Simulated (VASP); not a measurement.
# SiO2 (P3_221) in VASP: a series of runs

The runs below take SiO2 through relaxation of cell and atoms, with PBE.

Program: VASP 6.6.1. These are calculated values, not measurements. Logs are shortened: lines on timing, memory, paths and dates and some standing lists are left out, and cuts for length are marked.

## Step 1: Starting point

Symmetry: P3_221, No. 154, trigonal system. The conventional cell has a = 4.917 Å, b = 4.917 Å, c = 5.432 Å, α = 90.00°, β = 90.00°, γ = 120.00°. Si (site symmetry 2) has 4 O at 1.61 to 1.62 Å as nearest neighbours. Around O (site symmetry 1) lie 2 Si at 1.61 to 1.62 Å.

The cell comes from a database or a generator and needn't be the stable form of this composition.

## Step 2: Relaxation of cell and atoms, PBE

File INCAR:

```
  PREC = Accurate
  ENCUT = 600
  EDIFF = 1E-6
  ISMEAR = 0
  SIGMA = 0.02
  LREAL = F
  LASPH = T
  NELM = 120
  ALGO = Fast
  ISIF = 3
  LWAVE = F
  LCHARG = F
  GGA = PE
  IBRION = 2
  NSW = 80
  EDIFFG = -0.005
  KPAR = 4
```

File KPOINTS:

```
Automatic mesh
0
Gamma
  7 7 6
```

File POSCAR:

```
SiO2
1.0
    4.9165578000      0.0000000000      0.0000000000
   -2.4582789000      4.2578640000      0.0000000000
    0.0000000000      0.0000000000      5.4316253000
Si O
3 6
Direct
    0.0000000000      0.4687982300      0.3333333300
    0.5312017700      0.5312017700      0.0000000000
    0.4687982300      0.0000000000      0.6666666700
    0.1445383600      0.7314397900      0.5478196000
    0.5869014300      0.8554616400      0.8811529300
    0.2685602100      0.4130985700      0.2144862700
    0.4130985700      0.2685602100      0.7855137300
    0.8554616400      0.5869014300      0.1188470700
    0.7314397900      0.1445383600      0.4521804000
```

Potentials or basis: VASP PAW PBE potentials, release 64 (Si, O).

Command:

```bash
cat potpaw_PBE.64/Si/POTCAR potpaw_PBE.64/O/POTCAR > POTCAR
mpirun -np 4 vasp_std > vasp.out
```

OUTCAR:

```text
PREC = Accurate
   ENCUT = 600
   EDIFF = 1E-6
   ISMEAR = 0
   LREAL = F
   LASPH = T
   NELM = 120
   ISIF = 3
   GGA = PE
   IBRION = 2
   NSW = 80
   EDIFFG = -0.005

 ion  position               nearest neighbor table
   1  0.000  0.469  0.333-   6 1.61   9 1.61   8 1.62   4 1.62   2 3.06   2 3.06   3 3.06   3 3.06

   2  0.531  0.531  0.000-   8 1.61   5 1.61   6 1.62   7 1.62   1 3.06   1 3.06   3 3.06   3 3.06

   3  0.469  0.000  0.667-   7 1.61   4 1.61   5 1.62   9 1.62   2 3.06   2 3.06   1 3.06   1 3.06

   4  0.145  0.731  0.548-   3 1.61   1 1.62
   5  0.587  0.855  0.881-   2 1.61   3 1.62
   6  0.269  0.413  0.214-   1 1.61   2 1.62
   7  0.413  0.269  0.786-   3 1.61   2 1.62
   8  0.855  0.587  0.119-   2 1.61   1 1.62
   9  0.731  0.145  0.452-   1 1.61   3 1.62

  LATTYP: Found a hexagonal cell.
 ALAT       =     4.9165578000
 C/A-ratio  =     1.1047618112

  Lattice vectors:

 A1 = (   4.9165578000,   0.0000000000,   0.0000000000)
 A2 = (  -2.4582789000,   4.2578640000,   0.0000000000)
 A3 = (   0.0000000000,   0.0000000000,   5.4316253000)

Analysis of symmetry for initial positions (statically):
=====================================================================
 Subroutine PRICEL returns:
 Original cell was already a primitive cell.

 Routine SETGRP: Setting up the symmetry group for a
 hexagonal supercell.

 Subroutine GETGRP returns: Found  6 space group operations
 (whereof  2 operations were pure point group operations)
 out of a pool of 24 trial point group operations.

The static configuration has the point symmetry C_2 .
 The point group associated with its full space group is D_3 .

Analysis of symmetry for dynamics (positions and initial velocities):
=====================================================================
 Subroutine PRICEL returns:
 Original cell was already a primitive cell.

 Routine SETGRP: Setting up the symmetry group for a
 hexagonal supercell.

 Subroutine GETGRP returns: Found  6 space group operations
 (whereof  2 operations were pure point group operations)
 out of a pool of 24 trial point group operations.

The dynamic configuration has the point symmetry C_2 .
 The point group associated with its full space group is D_3 .

 Subroutine INISYM returns: Found  6 space group operations
 (whereof  2 operations are pure point group operations),
 and found     1 'primitive' translations

----------------------------------------------------------------------------------------

                                     Primitive cell

  volume of cell :     113.7058

  direct lattice vectors                    reciprocal lattice vectors
     4.916557800  0.000000000  0.000000000     0.203394334  0.117429772  0.000000000
    -2.458278900  4.257864000  0.000000000     0.000000000  0.234859545  0.000000000
     0.000000000  0.000000000  5.431625300     0.000000000  0.000000000  0.184106956

  length of vectors
     4.916557800  4.916557840  5.431625300     0.234859547  0.234859545  0.184106956

  position of ions in fractional coordinates (direct lattice)
     1.000000000  0.468798230  0.333333330
     0.531201770  0.531201770  0.000000000
     0.468798230  0.000000000  0.666666670
     0.144538360  0.731439790  0.547819600
     0.586901430  0.855461640  0.881152930
     0.268560210  0.413098570  0.214486270
     0.413098570  0.268560210  0.785513730
     0.855461640  0.586901430  0.118847070
     0.731439790  0.144538360  0.452180400

  ion indices of the primitive-cell ions
   primitive index   ion index
                 1           1
                 2           2
                 3           3
                 4           4
                 5           5
                 6           6
                 7           7
                 8           8
                 9           9

----------------------------------------------------------------------------------------

 KPOINTS: Automatic mesh

Automatic generation of k-mesh.
 Grid dimensions read from file:
 generate k-points for:    7    7    6

 Generating k-lattice:

  Cartesian coordinates                     Fractional coordinates (reciprocal lattice)
     0.029056333  0.016775682  0.000000000     0.142857143  0.000000000  0.000000000
     0.000000000  0.033551364  0.000000000     0.000000000  0.142857143  0.000000000
     0.000000000  0.000000000  0.030684493     0.000000000  0.000000000  0.166666667

  Length of vectors
     0.033551364  0.033551364  0.030684493

  Shift w.r.t. Gamma in fractional coordinates (k-lattice)
     0.000000000  0.000000000  0.000000000

 Subroutine IBZKPT returns following result:
 ===========================================

 Found     40 irreducible k-points:

 Following reciprocal coordinates:
            Coordinates               Weight
  0.000000  0.000000  0.000000      1.000000
  0.142857  0.000000  0.000000      6.000000
  0.285714  0.000000  0.000000      6.000000
  0.428571  0.000000  0.000000      6.000000
  0.142857  0.142857  0.000000      6.000000
  0.285714  0.142857  0.000000     12.000000
[... 16 lines left out ...]
  0.000000  0.142857  0.333333      6.000000
  0.285714  0.000000  0.333333      6.000000
 [... further k-points ...]
   k-points           NKPTS =     40   k-points in BZ     NKDIM =     40   number of bands    NBANDS=     29
   number of dos      NEDOS =    301   number of ions     NIONS =      9
   total plane-waves  NPLWV =  76800
   dimension x,y,z NGX =    40 NGY =   40 NGZ =   48
   dimension x,y,z NGXF=    80 NGYF=   80 NGZF=   96
   ions per type =               3   6
   NGX,Y,Z   is equivalent  to a cutoff of  13.53, 13.53, 14.69 a.u.
   NGXF,Y,Z  is equivalent  to a cutoff of  27.05, 27.05, 29.38 a.u.
 SYSTEM =  unknown system
   PREC   = accura    normal or accurate (medium, high low for compatibility)
   ISTART =      0    job   : 0-new  1-cont  2-samecut
   ICHARG =      2    charge: 1-file 2-atom 10-const
   ISPIN  =      1    spin polarized calculation?
   LNONCOLLINEAR =      F non collinear calculations
   LSORBIT =      F    spin-orbit coupling
   LASPH  =      T    aspherical Exc in radial PAW
   ENCUT  =  600.0 eV  44.10 Ry    6.64 a.u.   9.82  9.82 10.85*2*pi/ulx,y,z
   NELM   =    120;   NELMIN=  2; NELMDL= -5     # of ELM steps
   EDIFF  = 0.1E-05   stopping-criterion for ELM
   LREAL  =      F    real-space projection
   EDIFFG = -.5E-02   stopping-criterion for IOM
   NSW    =     80    number of steps for IOM
   IBRION =      2    ionic relax: 0-MD 1-quasi-New 2-CG
   NFREE  =      1    steps in history (QN), initial steepest desc. (CG)
   ISIF   =      3    stress and relaxation
   ISYM   =      2    0-nonsym 1-usesym 2-fastsym
   POTIM  = 0.5000    time-step for ionic-motion
   TEBEG  =    0.0;   TEEND  =   0.0 temperature during run
   PSTRESS=    0.0 pullay stress
   NELECT =      48.0000    total number of electrons
   NUPDOWN=      -1.0000    fix difference up-down
   EMIN   =  10.00;   EMAX   =-10.00  energy-range for DOS
   EFERMI =   0.00;   METHOD = LEGACY
   ISMEAR =     0;   SIGMA  =   0.02  broadening in eV -4-tet -1-fermi 0-gaus
   EFERMI_NEDOS =   21; number of points for ismear=-14 and -15
   IALGO  =     68    algorithm
   IMIX   =      4    mixing-type and parameters
     AMIX     =   0.40;   BMIX     =  1.00
     AMIX_MAG =   1.60;   BMIX_MAG =  1.00
  volume/ion in A,a.u.               =      12.63        85.26
  Fermi-wavevector in a.u.,A,eV,Ry     =   1.228083  2.320740 20.520136  1.508187
  Thomas-Fermi vector in A             =   2.363022
   LORBIT       =      0    0 simple, 1 ext, 2 COOP (PROOUT), +10 PAW based schemes
   GGA     = PE    functional components
   LHFCALC =     F    Hartree Fock is set to
   AEXX    =    0.0000 exact exchange contribution
   IVDW    =     0    specifies the selected vdW correction
   LEPSILON=     F    determine dielectric tensor
   LRPA    =     F    only Hartree local field effects (RPA)
 conjugate gradient relaxation of ions
 non-spin polarized calculation
 RMM-DIIS sequential band-by-band and
 Gauss-broadening in eV      SIGMA  =   0.02
  energy-cutoff  :      600.00
  volume of cell :      113.71
 maximum number of plane-waves:      3811
 NGX is ok and might be reduce to    40
   NGX = 19   NGY = 19   NGZ = 21

--------------------------------------- Ionic step        1  -------------------------------------------

 number of electron      48.0000009 magnetization

 Free energy of the ion-electron system (eV)
  ---------------------------------------------------
  ext. energy  EPLUGINS =         0.00000000
  ---------------------------------------------------
  free energy    TOTEN  =       -71.08609986 eV

  energy without entropy =      -71.08609986  energy(sigma->0) =      -71.08609986

------------------------ aborting loop because EDIFF is reached ----------------------------------------

  FORCE on cell =-STRESS in cart. coord.  units (eV):
  Direction    XX          YY          ZZ          XY          YZ          ZX
  --------------------------------------------------------------------------------------
  -------------------------------------------------------------------------------------
  Total        3.9073154      3.9073155      3.7929904     -0.0000000     -0.0000000      0.0000000
  in kB       55.0562107     55.0562119     53.4453084     -0.0000000     -0.0000000      0.0000000
  external PRESSURE =      54.5192437 kB  Pullay stress =       0.0000000 kB
[... 110 lines left out ...]
  FREE ENERGIE OF THE ION-ELECTRON SYSTEM (eV)
  ---------------------------------------------------
  free  energy   TOTEN  =       -71.1388012496 eV

  energy  without entropy=      -71.1388012496  energy(sigma->0) =      -71.13880125

 E-fermi :   1.0014     XC(G=0):  -9.0784

 val. band max:        0.8525550343   @ k =   0.2857   0.2857   0.0000
 cond. band min:       6.5964394513   @ k =   0.0000   0.0000   0.0000
 fundamental gap:      5.7438844170
 Fermi energy:         1.0014187095

 k-point     1 :       0.0000    0.0000    0.0000
  band No.  band energies     occupation
      1     -18.3953      2.00000
      2     -16.9364      2.00000
      3     -16.9364      2.00000
      4     -16.3079      2.00000
      5     -16.2893      2.00000
      6     -16.2893      2.00000
[... 757 lines left out ...]
     28      10.3163      0.00000
     29      11.0683      0.00000

 [... further k-points ...]

[... ionic steps 4 to 26 ...]

--------------------------------------- Ionic step       27  -------------------------------------------

 number of electron      48.0000000 magnetization

------------------------ aborting loop because EDIFF is reached ----------------------------------------
[... 81 lines left out ...]
--------------------------------------- Ionic step       29  -------------------------------------------

 number of electron      48.0000000 magnetization

 Free energy of the ion-electron system (eV)
  ---------------------------------------------------
  ext. energy  EPLUGINS =         0.00000000
  ---------------------------------------------------
  free energy    TOTEN  =       -71.15246828 eV

  energy without entropy =      -71.15246828  energy(sigma->0) =      -71.15246828

 E-fermi :   0.7454     XC(G=0):  -8.8908

 val. band max:        0.6185152028   @ k =   0.2857   0.2857   0.0000
 cond. band min:       6.3096766978   @ k =   0.0000   0.0000   0.0000
 fundamental gap:      5.6911614950
 Fermi energy:         0.7453870552

 k-point     1 :       0.0000    0.0000    0.0000
  band No.  band energies     occupation
      1     -18.6216      2.00000
      2     -17.1821      2.00000
      3     -17.1821      2.00000
      4     -16.5867      2.00000
      5     -16.5471      2.00000
      6     -16.5471      2.00000
[... 795 lines left out ...]
  FREE ENERGIE OF THE ION-ELECTRON SYSTEM (eV)
  ---------------------------------------------------
  free  energy   TOTEN  =       -71.1524682804 eV

  energy  without entropy=      -71.1524682804  energy(sigma->0) =      -71.15246828

 reached required accuracy - stopping structural energy minimisation
```

It took 6 min on 4 MPI ranks of Intel Xeon Platinum 8559C (Emerald Rapids), shared host; peak memory 0.35 GiB.

What came out:

- Free energy: -71.1525 eV
- Relaxed volume: 13.38 Å³/atom
- Relaxed cell: a = 5.023 Å, b = 5.023 Å, c = 5.510 Å, α = 90.00°, β = 90.00°, γ = 120.00°
- Space group after relaxing (to 0.05 Å): P3_221 (No. 154)
- Energy gained by relaxing: 7.4 meV/atom
- Ionic steps: 29
- Pressure after relaxing: 0.0 GPa
- Largest force after relaxing: 0.003 eV/Å
- Band gap on the k mesh: 5.69 eV, indirect (least direct gap 6.02 eV)

Forces in eV/Å, atoms in the order of the input:
```
Si  -0.001  0.002  0.000
Si  -0.001 -0.002  0.000
Si   0.003  0.000  0.000
O   -0.001  0.000  0.003
O    0.000  0.001  0.003
O    0.001 -0.001  0.003
O   -0.001  0.000 -0.003
O    0.001  0.001 -0.003
O    0.000 -0.001 -0.003
```

Step by step:
```
step  energy change (eV)  largest force (eV/Å)  pressure (GPa)  volume (Å³)
   1              0.0000                0.2753            5.45       113.71
   2              0.0514                0.4905           -6.65       120.93
   3             -0.0527                0.0636            0.01       116.64
   4             -0.0527                0.0584            0.15       116.58
   5             -0.0537                0.0463            0.13       116.72
   6             -0.0557                0.0989            0.08       117.15
   7             -0.0544                0.2202           -0.04       118.01
   8             -0.0561                0.1373            0.04       117.42
   9             -0.0564                0.1208            0.05       117.47
  10             -0.0571                0.0732            0.02       117.60
  11             -0.0576                0.0746           -0.06       117.88
  12             -0.0576                0.0657           -0.04       117.82
  13             -0.0578                0.0640           -0.02       117.83
  14             -0.0582                0.0614            0.01       117.87
  15             -0.0591                0.0558            0.02       117.96
  16             -0.0605                0.0448            0.07       118.12
  17             -0.0626                0.0253            0.20       118.46
  18             -0.0636                0.0354            0.37       119.13
  19             -0.0642                0.0379            0.02       119.50
  20             -0.0643                0.0512           -0.26       119.80
  21             -0.0653                0.0422           -0.24       119.99
  22             -0.0658                0.0456           -0.20       120.18
  23             -0.0659                0.0902           -0.12       120.57
  24             -0.0661                0.0624           -0.14       120.39
  25             -0.0658                0.0948            0.14       120.42
  26             -0.0664                0.0066           -0.03       120.40
  27             -0.0664                0.0078           -0.02       120.40
  28             -0.0664                0.0035            0.04       120.38
  29             -0.0664                0.0030            0.03       120.38
```

Final structure:
```
Si O
1.0
     5.02276    0.00000    0.00000
    -2.51138    4.34984    0.00000
     0.00000    0.00000    5.50981
Si O
3 6
Direct
  0.00000 0.47660 0.33333
  0.52340 0.52340 0.00000
  0.47660 0.00000 0.66667
  0.15942 0.74467 0.53821
  0.58525 0.84058 0.87154
  0.25533 0.41475 0.20487
  0.41475 0.25533 0.79513
  0.84058 0.58525 0.12846
  0.74467 0.15942 0.46179
```

Caveat: an odd mesh through Γ misses points on the zone boundary, where band edges often lie. As with any semilocal functional, this PBE gap is likely too small.

## Step 3: Relaxation of cell and atoms, PBE

This run uses another cell than the first one, of 13.38 Å³/atom, 1.059 times its volume.

INCAR is that of step 2.

KPOINTS is that of step 2.

File POSCAR:

```
SiO2                                    
1.0
    5.0227649087      0.0000000000     -0.0000000000
   -2.5113824544      4.3498420572     -0.0000000000
   -0.0000000000      0.0000000000      5.5098057624
  Si              O             
     3     6
Direct
     0.9999999999995067    0.4766019064232089    0.3333333300000021
     0.5233980935762975    0.5233980935767913    0.0000000000000000
     0.4766019064241959    0.0000000000000000    0.6666666699999979
     0.1594193693105402    0.7446690911972248    0.5382061509351723
     0.5852497218888194    0.8405806306915553    0.8715394809351744
     0.2553309088006335    0.4147502781112274    0.2048728209351772
     0.4147502781133227    0.2553309088027753    0.7951271790648227
     0.8405806306894134    0.5852497218887728    0.1284605190648257
     0.7446690911972709    0.1594193693084448    0.4617938490648277
```

Potentials or basis: VASP PAW PBE potentials, release 64 (Si, O).

Command:

```bash
cat potpaw_PBE.64/Si/POTCAR potpaw_PBE.64/O/POTCAR > POTCAR
mpirun -np 4 vasp_std > vasp.out
```

Run time: 58 s. Hardware: 4 MPI ranks of Intel Xeon Platinum 8559C (Emerald Rapids), shared host; peak memory 0.34 GiB.

Results (log left out):

| Quantity | Value |
| --- | --- |
| Free energy | -71.1689 eV |
| Relaxed volume | 13.37 Å³/atom |
| Relaxed cell | a = 5.021 Å, b = 5.021 Å, c = 5.510 Å, α = 90.00°, β = 90.00°, γ = 120.00° |
| Space group after relaxing (to 0.05 Å) | P3_221 (No. 154) |
| Energy gained by relaxing | 0.0 meV/atom |
| Ionic steps | 4 |
| Pressure after relaxing | 0.0 GPa |
| Largest force after relaxing | 0.005 eV/Å |
| Band gap on the k mesh | 5.70 eV, indirect (least direct gap 6.02 eV) |

Forces on the atoms (eV/Å):
```
Si   0.002 -0.004  0.000
Si   0.002  0.004  0.000
Si  -0.004  0.000  0.000
O   -0.002  0.001  0.004
O    0.002  0.002  0.004
O    0.001 -0.002  0.004
O   -0.002 -0.001 -0.004
O    0.001  0.002 -0.004
O    0.002 -0.002 -0.004
```

Final structure:
```
CELL_PARAMETERS angstrom
5.02117 0.00000 0.00000
-2.51059 4.34846 0.00000
0.00000 0.00000 5.51020
ATOMIC_POSITIONS crystal
Si 0.00000 0.47666 0.33333
Si 0.52334 0.52334 0.00000
Si 0.47666 0.00000 0.66667
O 0.15935 0.74464 0.53826
O 0.58529 0.84065 0.87159
O 0.25536 0.41471 0.20493
O 0.41471 0.25536 0.79507
O 0.84065 0.58529 0.12841
O 0.74464 0.15935 0.46174
```

Levels at points of the mesh, in eV from the valence-band top:
| k point | band 21 | band 22 | band 23 | band 24 | band 25 | band 26 | band 27 | band 28 |
| --- | --- | --- | --- | --- | --- | --- | --- | --- |
| (0.00, 0.00, 0.00) | -0.94 | -0.49 | -0.33 | -0.33 | 5.70 | 9.09 | 9.09 | 9.34 |
| (0.00, 0.00, 0.50) | -1.12 | -0.12 | -0.12 | -0.12 | 7.59 | 7.59 | 8.78 | 9.57 |

Caveat: an odd mesh through Γ misses points on the zone boundary, where band edges often lie. PBE gaps usually lie below the measured ones, often by a third to a half.
